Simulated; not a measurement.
TaSeS:

```
Ta Se S
1.0
     3.43333    0.00000    0.00000
    -1.71666    2.97335    0.00000
     0.00000    0.00000    6.39995
Ta Se S
1 1 1
Cartesian
  0.0000 0.0000 0.0678
  1.7167 0.9911 4.7610
  0.0000 1.9822 1.5712
```

The cell comes from a database or a generator and needn't be the stable form of this composition.

Base run:

- Program: an electronic-structure code
- Functional: PBEsol
- Potentials or basis: built-in PAW
- Cutoff: 420 eV (not typed: the program's choice for these potentials)
- k mesh: 9 × 9 × 4
- Occupations: fermi-dirac, width 0.05 eV
- Spin: no spin polarisation
- Hubbard terms: Ta d U = 5 eV

Its results: band gap on the k mesh none (metal or under the smearing width); pressure -2.1 GPa; largest force 0.346 eV/Å.

The run is repeated on the same cell with these changes: hubbard terms from Ta d U = 5 eV to Ta d U = 4 eV. What comes out?

Band gap on the k mesh none (metal or under the smearing width); pressure -2.6 GPa; largest force 0.361 eV/Å.

Caveats: spin-orbit coupling is left out, which moves the levels of the heavy elements; this functional lacks dispersion, which binds the layers, so the pressure and a relaxed spacing across them are unreliable; U without spin polarisation on a metal has little footing; the PAW data sets come from PBE, with cores solved anew for the run's functional, which leaves a small shift of forces and pressure.

Run times: of two timed runs behind this (PBEsol+U band structure; inputs of 3 atoms), the shorter took 25 s of wall time and the longer 29 s, on 2 threads of Intel Xeon at 2.5 GHz (Skylake/Cascade Lake). Launch command: `dft run input.yaml --threads 2 --pin off --max-ram 5632MiB --backend cpu --events-out ev --progress --plain --runs-dir out`. The hosts were shared with other jobs. The program was a development build.
